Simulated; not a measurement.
# ZrCu5: a single-point run

The task is a single-point run on ZrCu5. The structure is shown as the input types it.

The COD entry's cell or inner coordinates are ideal or old and differ from later refinements, so a difference from it is no clean test against experiment.

Program: an electronic-structure code. Level of theory: DFT, PBE, all-electron PAW with datasets made for the crystal, scalar-relativistic. These are calculated values, not measurements.

**1. Starting point**

It takes space group F-43m (No. 216, cubic). The conventional cell has a = 6.870 Å, b = 6.870 Å, c = 6.870 Å, α = 90.00°, β = 90.00°, γ = 90.00°. Zr (site symmetry -43m) is surrounded by 16 Cu at 2.85 to 2.97 Å. Around Cu (site symmetry -43m) lie 12 Cu at 2.85 Å and 4 Zr at 2.97 Å. Cu (site symmetry 3m) has 6 Cu at 2.43 Å as nearest neighbours.

Structure file:

```
Zr Cu
1.0
     0.00000    3.43500    3.43500
     3.43500    0.00000    3.43500
     3.43500    3.43500    0.00000
Zr Cu
1 5
Direct
  0.00000 0.00000 0.00000
  0.75000 0.75000 0.75000
  0.37500 0.87500 0.37500
  0.37500 0.37500 0.87500
  0.37500 0.37500 0.37500
  0.87500 0.37500 0.37500
```

**2. Input and run**

input.yaml

```yaml
crystal:
  lattice:
    - [0.0, 3.435, 3.435]
    - [3.435, 0.0, 3.435]
    - [3.435, 3.435, 0.0]
  atoms:
    - { symbol: Zr, position: [0.0, 0.0, 0.0] }
    - { symbol: Cu, position: [0.75, 0.75, 0.75] }
    - { symbol: Cu, position: [0.375, 0.875, 0.375] }
    - { symbol: Cu, position: [0.375, 0.375, 0.875] }
    - { symbol: Cu, position: [0.375, 0.375, 0.375] }
    - { symbol: Cu, position: [0.875, 0.375, 0.375] }
kpoints:
  mp_grid: { grid: [7, 7, 7] }
  band_path:
    path:
      - [0.0, 0.0, 0.0]
      - [-0.5, -0.5, 0.0]
      - [-0.375, -0.375, 0.25]
      - [-0.375, 0.0, 0.375]
      - [0.0, 0.0, 0.0]
      - [0.0, 0.0, 0.5]
      - [-0.5, -0.25, 0.25]
      - [-0.5, -0.5, 0.0]
    npoints: 8
scf:
  occupations: { method: fermi_dirac, width: 2.0 }
  max_iter: 50
hamiltonian:
  xc: pbe
  pseudopotentials: { kind: all_electron, datasets: crystal }
output:
  forces: true
  stress: true
  eigenvalues: true
  efg: { contact_densities: true }
```

Started as:

```
$ dft run input.yaml --threads 2 --pin off --max-ram 6144MiB --backend cpu --events-out ev --progress --plain --runs-dir out
```

The program printed, shortened:

```text
[...]
band count auto-derived: 82 (N_el = 67.0; filled up to band 34; 41 by the electrons, moments and atoms)
Zr: output.efg is read without spin–orbit coupling, which moves field gradients at and beside such atoms by some per cent and up to a factor of two; PAW files take it under magnetization.noncollinear and magnetization.spin_orbit
[...]
Pseudopotentials: kind: all_electron
Pseudopotential: Zr, paw, valence charge 12, recommended cutoff 320 eV (normal), Koelling and Harmon's equation, gaussian nucleus
Pseudopotential: Cu, paw, valence charge 11, recommended cutoff 320 eV (normal), Koelling and Harmon's equation, gaussian nucleus
Functional definition: PBE
[...]
Crystal: 6 atoms, lattice volume = 81.061 Å³
Basis set: ecut = 320 eV, 1067 PW (Γ), exchange–correlation on 60×60×60 points (8 copies of the dense FFT grid, shifted against one another)
Bands: 82, of which v1, the nominal top of the filled ones, is band 34 counted from 1 (33 counted from 0)
Symmetry: 24 space group operations
Space group: F-43m (ITA 216), of the structure as read, at distance tolerance 4.3e-5 Å
k-points: 20 of 343 (time reversal used)
[...]
SCF iter   1: F=—  HF=-323143.341593 eV  |F-HF|=—  |Δ(HF+E_count)|=         —  Δρ=3.73e-1  dr2=1.35e2  ethr=1.00e-1  ⟨swp⟩=3.0  Hψ=8802  notcnv=0
[...]
In the spheres:  the bands' charges fall short by 7.7e-7 e at most (sound up to 1e-3)
Fermi energy:    17.814105 eV
[...]
  The terms above E_closure are by the made datasets' own strengths, without shells solved beside the bands.
--- Forces (eV/Å), atoms counted from 1 ---
  atom   1  Zr    -0.00000000     0.00000000     0.00000000
  atom   2  Cu     0.00000000    -0.00000000    -0.00000000
  atom   3  Cu    -0.11690563     0.11690563    -0.11690563
  atom   4  Cu    -0.11690563    -0.11690563     0.11690563
  atom   5  Cu     0.11690563     0.11690563     0.11690563
  atom   6  Cu     0.11690563    -0.11690563    -0.11690563
[...]
--- Stress (GPa, compression-positive) ---
       39.922457       0.000000      -0.000000
       -0.000000      39.922457       0.000000
       -0.000000       0.000000      39.922457
  P = ⅓ Tr σ = 39.9225 GPa (399.225 kbar)
--- PAW observables at the nuclei: V_zz in 10²¹ V/m², potentials from the cell's mean, atoms counted from 1 ---
  atom   1  Zr V_zz =    -0.000000   η = 0.0000   by run symmetry: forbidden
            electrostatic potential = -5931.617624 V   contact ρ = 490575.998901 e/Å³
  atom   2  Cu V_zz =    -0.000000   η = 0.0000   by run symmetry: forbidden
            electrostatic potential = -3760.200950 V   contact ρ = 147644.529567 e/Å³
[...]
            electrostatic potential = -3760.160499 V   contact ρ = 147650.713036 e/Å³
[...]
            electrostatic potential = -3760.160499 V   contact ρ = 147650.713036 e/Å³
[...]
            electrostatic potential = -3760.160499 V   contact ρ = 147650.713036 e/Å³
[...]
            electrostatic potential = -3760.160499 V   contact ρ = 147650.713036 e/Å³
--- Band table (eV; the first three rows and the last of 20) ---
[...]
```

Run time: 2.4 min. Hardware: 2 threads of Arm Neoverse V1, shared host; peak memory 1.4 GiB.

**3. A second look at the input**

The program finished normally, with warnings (band levels unverified, crystal datasets made, gradients without spin orbit). It gives a pressure of 40 GPa, which is large; a structure far from rest gives such values too, whatever the setting.

Look at the input: scf.occupations.width is 2.0. The width is far wider than usual, so occupations near the Fermi level are blurred and the entropy term grows. A Fermi-Dirac width of 2 eV is an electron temperature of 23200 K.

Run again and compare: set scf.occupations.width to 0.08.

**4. A check with that setting changed**

Besides the cure, the input differs in scf.max_iter.

Edit input.yaml of step 2 so:

```diff
@@ -26,4 +26,3 @@
 scf:
-  occupations: { method: fermi_dirac, width: 2.0 }
-  max_iter: 50
+  occupations: { method: fermi_dirac, width: 0.08 }
 hamiltonian:
```

Started as:

```
$ dft run input.yaml --threads 2 --pin off --max-ram 6144MiB --backend cpu --events-out ev --progress --plain --runs-dir out
```

The main lines of its log:

```text
[...]
Basis set: ecut = 320 eV, 1067 PW (Γ), exchange–correlation on 60×60×60 points (8 copies of the dense FFT grid, shifted against one another)
[...]
k-points: 20 of 343 (time reversal used)
[...]
SCF iter   1: F=—  HF=-323107.036581 eV  |F-HF|=—  |Δ(HF+E_count)|=         —  Δρ=2.49e-1  dr2=4.75e1  ethr=6.99e-2  ⟨swp⟩=2.0  Hψ=4120  notcnv=0
preconditioner: auto → Kerker (q_TF=auto, 2.643 Å⁻¹)  [metal: Δε(μ)=0.015 eV  Ē_g=7.422 eV  σ=0.080 eV  W_gap=0.05  n_scr=26 (ndim 8)  ℏωp=33.3 eV  f_vac=0.000  D(μ)=4.38/eV (n_scr^D=50)]
SCF iter   2: F=—  HF=-323104.542114 eV  |F-HF|=—  |Δ(HF+E_count)|=    2.49e0  Δρ=8.96e-2  dr2=7.22e0  ethr=6.99e-2  ⟨swp⟩=3.0  Hψ=2115  notcnv=0
[...]
SCF iter  12: F=—  HF=-323099.403654 eV  |F-HF|=—  |Δ(HF+E_count)|=   4.27e-8  Δρ=1.06e-5  dr2=1.10e-7  ethr=8.54e-10  ⟨swp⟩=3.1  Hψ=1669  notcnv=0
SCF iter  13: F=-323099.403654 eV  HF=-323099.403654 eV  |F-HF|=6.40e-10  |Δ(HF+E_count)|=   2.47e-8  Δρ=1.13e-6  dr2=8.94e-10  ethr=1.65e-10  ⟨swp⟩=2.7  Hψ=1544  notcnv=0  defer=1
[...]
SCF converged after 13 iterations
Free energy (F): -323099.403645 eV
[...]
E sigma→0 (E₀):  -323099.372073 eV
[...]
Fermi energy:    16.824024 eV
[...]
  P = ⅓ Tr σ = 1.9026 GPa (19.026 kbar)
[...]
```

It took 56 s on 2 threads of Arm Neoverse V1, shared host; peak memory 0.98 GiB.

```tsv
run	ending	energy change	pressure (GPa)	gap (eV)	force (eV/Å)	cycles	time
first try	converged	-34.8 meV/atom (σ→0)	39.9	0.00	0.20	12	2.4 min
second try	converged	0	1.9	0.00	0.26	13	56 s
```

**5. Results**

```
          quantity                      value
         first try   converged, 12 SCF cycles
fault in the input      smearing far too wide
        second try   converged, 13 SCF cycles
      total energy            -323099.4036 eV
          pressure                   1.90 GPa
   gap on the mesh  none (metal on this mesh)
     largest force                 0.259 eV/Å
```

Both runs converge, but the first lies -34.8 meV/atom from the second (σ→0 energies, a poor extrapolation at such a width); on mending, the pressure goes from 39.9 to 1.9 GPa, the largest force goes from 0.20 to 0.26 eV/Å. The second, on usual settings, is the one to trust of the two, though its own convergence isn't tested here. The largest force in the second run is 0.259 eV/Å, so the atoms are not at their relaxed places.
